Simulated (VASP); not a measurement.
# GaAs (P6_3mc) in VASP: notebook

One crystal, GaAs, is run at these levels: TPSS, revTPSS, MS2, PBE; tasks: relaxation of cell and atoms, single point.

Everything below comes from runs of VASP 6.6.1. Logs are shortened: lines on timing, memory, paths and dates and some standing lists are left out, and cuts for length are marked.

**1. The crystal as given**

The structure is hexagonal, space group P6_3mc (No. 186). The conventional cell has a = 3.994 Å, b = 3.994 Å, c = 6.586 Å, α = 90.00°, β = 90.00°, γ = 120.00°. As (site symmetry 3m) has 4 Ga at 2.45 to 2.46 Å as nearest neighbours. Around Ga (site symmetry 3m) lie 4 As at 2.45 to 2.46 Å.

Measurements of this composition are mostly on another form, of space group No. 216.

**2. Relaxation of cell and atoms, TPSS**

INCAR reads:

```
SYSTEM = GaAs
PREC = Accurate
ENCUT = 600
EDIFF = 1E-7
ISMEAR = -1
SIGMA = 0.05
LREAL = .FALSE.
LASPH = .TRUE.
NELM = 80
ALGO = Normal
ISIF = 3
LWAVE = .FALSE.
LCHARG = .FALSE.
METAGGA = TPSS
LMIXTAU = .TRUE.
IBRION = 2
NSW = 40
EDIFFG = -0.01
```

KPOINTS reads:

```
regular mesh
0
G
  8 8 4
  0 0 0
```

POSCAR reads:

```
GaAs
1.0
    3.9935904432      0.0000000000      0.0000000000
   -1.9967952216      3.4585507761      0.0000000000
    0.0000000000      0.0000000000      6.5861091900
As Ga
2 2
Direct
    0.6666666667      0.3333333333      0.8740159000
    0.3333333333      0.6666666667      0.3740159000
    0.6666666667      0.3333333333      0.4999841000
    0.3333333333      0.6666666667      0.9999841000
```

Potentials or basis: VASP PAW PBE potentials, release 64 (As, Ga_d).

Launch:

```console
$ cat potpaw_PBE.64/As/POTCAR potpaw_PBE.64/Ga_d/POTCAR > POTCAR
$ mpirun -np 1 vasp_std > vasp.out
```

OUTCAR:

```text
SYSTEM = GaAs
   PREC = Accurate
   ENCUT = 600
   EDIFF = 1E-7
   ISMEAR = -1
   LREAL = .FALSE.
   LASPH = .TRUE.
   NELM = 80
   ISIF = 3
   METAGGA = TPSS
   IBRION = 2
   NSW = 40
   EDIFFG = -0.01

 ion  position               nearest neighbor table
   1  0.667  0.333  0.874-   4 2.45   4 2.45   4 2.45   3 2.46
   2  0.333  0.667  0.374-   3 2.45   3 2.45   3 2.45   4 2.46
   3  0.667  0.333  0.500-   2 2.45   2 2.45   2 2.45   1 2.46
   4  0.333  0.667  1.000-   1 2.45   1 2.45   1 2.45   2 2.46

  LATTYP: Found a hexagonal cell.
 ALAT       =     3.9935904432
 C/A-ratio  =     1.6491699096

  Lattice vectors:

 A1 = (   3.9935904432,   0.0000000000,   0.0000000000)
 A2 = (  -1.9967952216,   3.4585507761,   0.0000000000)
 A3 = (   0.0000000000,   0.0000000000,   6.5861091900)

Analysis of symmetry for initial positions (statically):
=====================================================================
 Subroutine PRICEL returns:
 Original cell was already a primitive cell.

 Routine SETGRP: Setting up the symmetry group for a
 hexagonal supercell.

 Subroutine GETGRP returns: Found 12 space group operations
 (whereof  6 operations were pure point group operations)
 out of a pool of 24 trial point group operations.

The static configuration has the point symmetry C_3v.
 The point group associated with its full space group is C_6v.

Analysis of symmetry for dynamics (positions and initial velocities):
=====================================================================
 Subroutine PRICEL returns:
 Original cell was already a primitive cell.

 Routine SETGRP: Setting up the symmetry group for a
 hexagonal supercell.

 Subroutine GETGRP returns: Found 12 space group operations
 (whereof  6 operations were pure point group operations)
 out of a pool of 24 trial point group operations.

The dynamic configuration has the point symmetry C_3v.
 The point group associated with its full space group is C_6v.

 Subroutine INISYM returns: Found 12 space group operations
 (whereof  6 operations are pure point group operations),
 and found     1 'primitive' translations

----------------------------------------------------------------------------------------

                                     Primitive cell

  volume of cell :      90.9676

  direct lattice vectors                    reciprocal lattice vectors
     3.993590443  0.000000000  0.000000000     0.250401240  0.144569223  0.000000000
    -1.996795222  3.458550776  0.000000000     0.000000000  0.289138447  0.000000000
[... 101 lines left out ...]
   NUPDOWN=      -1.0000    fix difference up-down
   EMIN   =  10.00;   EMAX   =-10.00  energy-range for DOS
   EFERMI =   0.00;   METHOD = LEGACY
   ISMEAR =    -1;   SIGMA  =   0.05  broadening in eV -4-tet -1-fermi 0-gaus
   EFERMI_NEDOS =   21; number of points for ismear=-14 and -15
   IALGO  =     38    algorithm
   IMIX   =      4    mixing-type and parameters
     AMIX     =   0.40;   BMIX     =  1.00
     AMIX_MAG =   1.60;   BMIX_MAG =  1.00
  volume/ion in A,a.u.               =      22.74       153.47
  Fermi-wavevector in a.u.,A,eV,Ry     =   1.201933  2.271323 19.655549  1.444642
  Thomas-Fermi vector in A             =   2.337728
   LORBIT       =      0    0 simple, 1 ext, 2 COOP (PROOUT), +10 PAW based schemes
   METAGGA = TPSS    functional components
   LHFCALC =     F    Hartree Fock is set to
   AEXX    =    0.0000 exact exchange contribution
   IVDW    =     0    specifies the selected vdW correction
   LEPSILON=     F    determine dielectric tensor
   LRPA    =     F    only Hartree local field effects (RPA)
 conjugate gradient relaxation of ions
 non-spin polarized calculation
  energy-cutoff  :      600.00
  volume of cell :       90.97
 maximum number of plane-waves:      3062
 NGX is ok and might be reduce to    32
   NGX = 15   NGY = 15   NGZ = 27

--------------------------------------- Ionic step        1  -------------------------------------------

 number of electron      35.9999993 magnetization

 Free energy of the ion-electron system (eV)
  ---------------------------------------------------
  ext. energy  EPLUGINS =         0.00000000
  ---------------------------------------------------
  free energy    TOTEN  =       -48.34884332 eV

  energy without entropy =      -48.34882687  energy(sigma->0) =      -48.34883510

------------------------ aborting loop because EDIFF is reached ----------------------------------------

  FORCE on cell =-STRESS in cart. coord.  units (eV):
  Direction    XX          YY          ZZ          XY          YZ          ZX
  --------------------------------------------------------------------------------------
  -------------------------------------------------------------------------------------
  Total        0.8677857      0.8677857      0.7460622      0.0000000      0.0000000      0.0000000
  in kB       15.2839799     15.2839799     13.1401105      0.0000000      0.0000000      0.0000000
  external PRESSURE =      14.5693568 kB  Pullay stress =       0.0000000 kB
[... 139 lines left out ...]
--------------------------------------- Ionic step        5  -------------------------------------------

 number of electron      35.9999990 magnetization

 Free energy of the ion-electron system (eV)
  ---------------------------------------------------
  ext. energy  EPLUGINS =         0.00000000
  ---------------------------------------------------
  free energy    TOTEN  =       -48.35778064 eV

  energy without entropy =      -48.35771946  energy(sigma->0) =      -48.35775005

 E-fermi :   3.9621     XC(G=0):  -9.7682

 val. band max:        3.7077135175   @ k =   0.0000   0.0000   0.0000
 cond. band min:       4.1776766351   @ k =   0.0000   0.0000   0.0000
 fundamental gap:      0.4699631176
 Fermi energy:         3.9620978705

 k-point     1 :       0.0000    0.0000    0.0000
  band No.  band energies     occupation
      1     -11.2835      2.00000
      2     -11.2079      2.00000
      3     -11.2047      2.00000
      4     -11.2047      2.00000
      5     -11.1927      2.00000
      6     -11.1927      2.00000
[... 589 lines left out ...]
     21       7.0962      0.00000
     22       7.0962      0.00000

 [... further k-points ...]

------------------------ aborting loop because EDIFF is reached ----------------------------------------

  FORCE on cell =-STRESS in cart. coord.  units (eV):
  Direction    XX          YY          ZZ          XY          YZ          ZX
  --------------------------------------------------------------------------------------
  -------------------------------------------------------------------------------------
  Total        0.0274679      0.0274679      0.0056612      0.0000000     -0.0000000      0.0000000
  in kB        0.4735675      0.4735675      0.0976036      0.0000000     -0.0000000      0.0000000
  external PRESSURE =       0.3482462 kB  Pullay stress =       0.0000000 kB
[... 19 lines left out ...]
  FREE ENERGIE OF THE ION-ELECTRON SYSTEM (eV)
  ---------------------------------------------------
  free  energy   TOTEN  =       -48.3577806363 eV

  energy  without entropy=      -48.3577194647  energy(sigma->0) =      -48.35775005

 reached required accuracy - stopping structural energy minimisation
```

OSZICAR:

```text
N       E                     dE             d eps       ncg     rms          rms(c)
DAV:   1     0.226605473370E+03    0.22661E+03   -0.19097E+04  1320   0.258E+03
DAV:   2    -0.138688390096E+02   -0.24047E+03   -0.23572E+03  1404   0.557E+02
DAV:   3    -0.470668432952E+02   -0.33198E+02   -0.32756E+02  1696   0.169E+02
DAV:   4    -0.483708218397E+02   -0.13040E+01   -0.12993E+01  1750   0.366E+01
[... 55 lines left out ...]
DAV:   1    -0.483577848919E+02   -0.23084E-04   -0.19972E-03  1506   0.314E-01    0.198E-02
DAV:   2    -0.483577843719E+02    0.51998E-06   -0.66745E-05  1892   0.875E-02    0.113E-02
DAV:   3    -0.483577799150E+02    0.44568E-05   -0.78776E-06  1722   0.311E-02    0.182E-03
DAV:   4    -0.483577805913E+02   -0.67628E-06   -0.27059E-06  1380   0.160E-02    0.672E-04
DAV:   5    -0.483577806363E+02   -0.44994E-07   -0.51372E-07  1164   0.673E-03
   5 F= -.48357781E+02 E0= -.48357750E+02  d E =-.188071E-04
```

Wall time 20 min (1 thread of AMD EPYC 7R13 (Zen 3), shared host); peak memory 0.26 GiB.

Results:

* Free energy: -48.3578 eV
* Relaxed volume: 23.23 Å³/atom
* Relaxed cell: a = 4.024 Å, b = 4.024 Å, c = 6.627 Å, α = 90.00°, β = 90.00°, γ = 120.00°
* Space group after relaxing (to 0.05 Å): P6_3mc (No. 186)
* Energy gained by relaxing: 2.2 meV/atom
* Ionic steps: 5
* Pressure after relaxing: 0.0 GPa
* Largest force after relaxing: 0.005 eV/Å
* Band gap on the k mesh: 0.47 eV, direct

Forces in eV/Å, atoms in the order of the input:
```
As   0.000  0.000  0.005
As   0.000  0.000  0.005
Ga   0.000  0.000 -0.005
Ga   0.000  0.000 -0.005
```

Step by step:
| step | energy change (eV) | largest force (eV/Å) | pressure (GPa) | volume (Å³) |
| --- | --- | --- | --- | --- |
| 1 | 0.0000 | 0.0085 | 1.46 | 90.97 |
| 2 | -0.0078 | 0.0173 | -0.50 | 93.72 |
| 3 | -0.0089 | 0.0105 | -0.01 | 92.97 |
| 4 | -0.0089 | 0.0101 | 0.03 | 92.93 |
| 5 | -0.0089 | 0.0046 | 0.03 | 92.93 |

Final structure:
```
CELL_PARAMETERS angstrom
4.02383 0.00000 0.00000
-2.01191 3.48474 0.00000
0.00000 0.00000 6.62742
ATOMIC_POSITIONS crystal
As 0.66667 0.33333 0.87404
As 0.33333 0.66667 0.37404
Ga 0.66667 0.33333 0.49996
Ga 0.33333 0.66667 0.99996
```

Caveat: the PAW data sets were made with another functional, which shifts forces and pressure a little.

**3. Relaxation of cell and atoms, revTPSS**

INCAR reads:

```
PREC = Accurate ; ENCUT = 600
EDIFF = 1E-7 ; ISMEAR = -1
SIGMA = 0.05 ; LREAL = F
LASPH = T ; NELM = 60
ALGO = Normal ; ISIF = 3
LWAVE = F ; LCHARG = F
METAGGA = RTPSS ; LMIXTAU = T
IBRION = 2 ; NSW = 40
EDIFFG = -0.01
```

KPOINTS reads:

```
regular mesh
0
Gamma
  8 8 4
```

POSCAR is that of step 2.

Potentials or basis: VASP PAW PBE potentials, release 64 (As, Ga_d).

Launch:

```console
$ cat potpaw_PBE.64/As/POTCAR potpaw_PBE.64/Ga_d/POTCAR > POTCAR
$ mpirun -np 1 vasp_std > vasp.out
```

It took 12 min on 1 thread of AMD EPYC 7R13 (Zen 3), shared host; peak memory 0.26 GiB.

It converged, with:

```yaml
Free_energy: 9.2285 eV
Relaxed_volume: 22.69 Å³/atom
Relaxed_cell: a = 3.993 Å, b = 3.993 Å, c = 6.575 Å, α = 90.00°, β = 90.00°, γ = 120.00°
Space_group_after_relaxing_to_0.05_Å: P6_3mc (No. 186)
Energy_gained_by_relaxing: 0.0 meV/atom
Ionic_steps: 2
Pressure_after_relaxing: 0.0 GPa
Largest_force_after_relaxing: 0.010 eV/Å
Band_gap_on_the_k_mesh: 0.69 eV, direct
```

Forces in eV/Å, atoms in the order of the input:
```
As   0.000  0.000  0.010
As   0.000  0.000  0.010
Ga   0.000  0.000 -0.010
Ga   0.000  0.000 -0.010
```

The path:
| step | energy change (eV) | largest force (eV/Å) | pressure (GPa) | volume (Å³) |
| --- | --- | --- | --- | --- |
| 1 | 0.0000 | 0.0092 | -0.11 | 90.97 |
| 2 | -0.0001 | 0.0095 | 0.03 | 90.76 |

Final structure:
```yaml
crystal:
  lattice:
    - [3.99256, 0.00000, 0.00000]
    - [-1.99628, 3.45766, 0.00000]
    - [0.00000, 0.00000, 6.57477]
  atoms:
    - { symbol: As, position: [0.66667, 0.33333, 0.87395] }
    - { symbol: As, position: [0.33333, 0.66667, 0.37395] }
    - { symbol: Ga, position: [0.66667, 0.33333, 0.50005] }
    - { symbol: Ga, position: [0.33333, 0.66667, 0.00005] }
```

Levels at points of the mesh, in eV from the valence-band top:
```csv
k point,band 15,band 16,band 17,band 18,band 19,band 20,band 21,band 22
"(0.00, 0.00, 0.00)",-1.27,-0.18,0.00,0.00,0.69,0.78,3.56,3.56
"(0.50, 0.00, 0.00)",-4.21,-2.78,-2.49,-1.23,1.31,2.41,3.77,4.61
"(0.00, 0.00, 0.50)",-0.72,-0.72,-0.72,-0.72,1.54,1.54,4.38,4.38
"(0.50, 0.00, 0.50)",-2.24,-2.24,-2.13,-2.13,1.32,1.32,2.93,2.93
```

Caveat: the PAW data sets were made with another functional, which shifts forces and pressure a little. A k mesh can miss the band edges.

**4. Relaxation of cell and atoms, MS2**

INCAR reads:

```
SYSTEM = GaAs
PREC = Accurate
ENCUT = 600
EDIFF = 1E-7
ISMEAR = -1
SIGMA = 0.05
LREAL = .FALSE.
LASPH = .TRUE.
NELM = 100
ALGO = Normal
ISIF = 3
LWAVE = .FALSE.
LCHARG = .FALSE.
METAGGA = MS2
LMIXTAU = .TRUE.
IBRION = 2
NSW = 40
EDIFFG = -0.01
```

KPOINTS reads:

```
Automatic mesh
0
G
  8 8 4
  0 0 0
```

POSCAR is that of step 3.

Launch:

```console
$ cat potpaw_PBE.64/As/POTCAR potpaw_PBE.64/Ga_d/POTCAR > POTCAR
$ mpirun -np 1 vasp_std > vasp.out
```

Wall time 18 min (1 thread of AMD EPYC 7R13 (Zen 3), shared host); peak memory 0.26 GiB.

Results (log left out):

```
Free energy                            : -21.3878 eV
Relaxed volume                         : 22.62 Å³/atom
Relaxed cell                           : a = 3.987 Å, b = 3.987 Å, c = 6.573 Å, α = 90.00°, β = 90.00°, γ = 120.00°
Space group after relaxing (to 0.05 Å) : P6_3mc (No. 186)
Energy gained by relaxing              : 0.3 meV/atom
Ionic steps                            : 5
Pressure after relaxing                : 0.0 GPa
Largest force after relaxing           : 0.005 eV/Å
Band gap on the k mesh                 : 0.92 eV, direct
```

Forces in eV/Å, atoms in the order of the input:
```
As   0.000  0.000 -0.005
As   0.000  0.000 -0.005
Ga   0.000  0.000  0.005
Ga   0.000  0.000  0.005
```

Step by step:
| step | energy change (eV) | largest force (eV/Å) | pressure (GPa) | volume (Å³) |
| --- | --- | --- | --- | --- |
| 1 | 0.0000 | 0.0129 | -0.31 | 90.97 |
| 2 | -0.0011 | 0.0131 | 0.07 | 90.39 |
| 3 | -0.0011 | 0.0131 | 0.05 | 90.41 |
| 4 | -0.0011 | 0.0131 | 0.01 | 90.49 |
| 5 | -0.0011 | 0.0052 | 0.00 | 90.48 |

Final structure:
```yaml
crystal:
  lattice:
    - [3.98690, 0.00000, 0.00000]
    - [-1.99345, 3.45276, 0.00000]
    - [0.00000, 0.00000, 6.57265]
  atoms:
    - { symbol: As, position: [0.66667, 0.33333, 0.87384] }
    - { symbol: As, position: [0.33333, 0.66667, 0.37384] }
    - { symbol: Ga, position: [0.66667, 0.33333, 0.50016] }
    - { symbol: Ga, position: [0.33333, 0.66667, 0.00016] }
```

Levels at points of the mesh, in eV from the valence-band top:
```
           k point  band 14  band 15  band 16  band 17  band 18  band 19  band 20  band 21  band 22
(0.00, 0.00, 0.00)    -1.27    -1.27    -0.21     0.00     0.00     0.92     1.00     3.70     3.70
(0.50, 0.00, 0.00)    -5.86    -4.16    -2.75    -2.45    -1.24     1.49     2.61     3.90     4.78
(0.00, 0.00, 0.50)    -4.25    -0.72    -0.72    -0.72    -0.72     1.76     1.76     4.54     4.54
(0.50, 0.00, 0.50)    -6.78    -2.23    -2.23    -2.12    -2.12     1.49     1.49     3.10     3.10
```

Caveat: the PAW data sets were made with another functional, which shifts forces and pressure a little. A k mesh can miss the band edges.

**5. Single point, PBE**

INCAR reads:

```
SYSTEM = GaAs
  ALGO = Fast
  EDIFF = 1E-6
  ENCUT = 520
  GGA = PE
  ISIF = 2
  ISMEAR = 0
  LASPH = .True.
  LCHARG = .False.
  LREAL = .False.
  LWAVE = .False.
  NBANDS = 26
  NELM = 80
  PREC = Accurate
  SIGMA = 0.019000000000000003
```

KPOINTS reads:

```
k-points
0
Gamma
  8 8 4
  0 0 0
```

POSCAR is that of step 4.

Launch:

```console
$ cat potpaw_PBE.64/As/POTCAR potpaw_PBE.64/Ga_d/POTCAR > POTCAR
$ mpirun -np 1 vasp_std > vasp.out
```

Wall time 64 s (1 thread of Intel Xeon Platinum 8488C (Sapphire Rapids), shared host); peak memory 0.22 GiB.

It converged, with:

```yaml
Free_energy: -16.4645 eV
Pressure: 2.9 GPa
Largest_force: 0.015 eV/Å
Band_gap_on_the_k_mesh: 0.47 eV, direct
```

Forces on the atoms (eV/Å):
```
As   0.000  0.000 -0.015
As   0.000  0.000 -0.015
Ga   0.000  0.000  0.015
Ga   0.000  0.000  0.015
```

Stress tensor (GPa, compression positive):
```
2.98 0.00 0.00
0.00 2.98 0.00
0.00 0.00 2.87
```

Levels at points of the mesh, in eV from the valence-band top:
```csv
k point,band 16,band 17,band 18,band 19,band 20,band 21
"(0.00, 0.00, 0.00)",-0.18,0.00,0.00,0.47,0.71,3.48
"(0.50, 0.00, 0.00)",-2.72,-2.42,-1.22,1.32,2.29,3.79
"(0.00, 0.00, 0.50)",-0.71,-0.71,-0.71,1.43,1.43,4.29
"(0.50, 0.00, 0.50)",-2.21,-2.09,-2.09,1.28,1.28,2.91
```

A k mesh can miss the band edges. As with any semilocal functional, this PBE gap is likely too small.

[end of part 1 of 2]
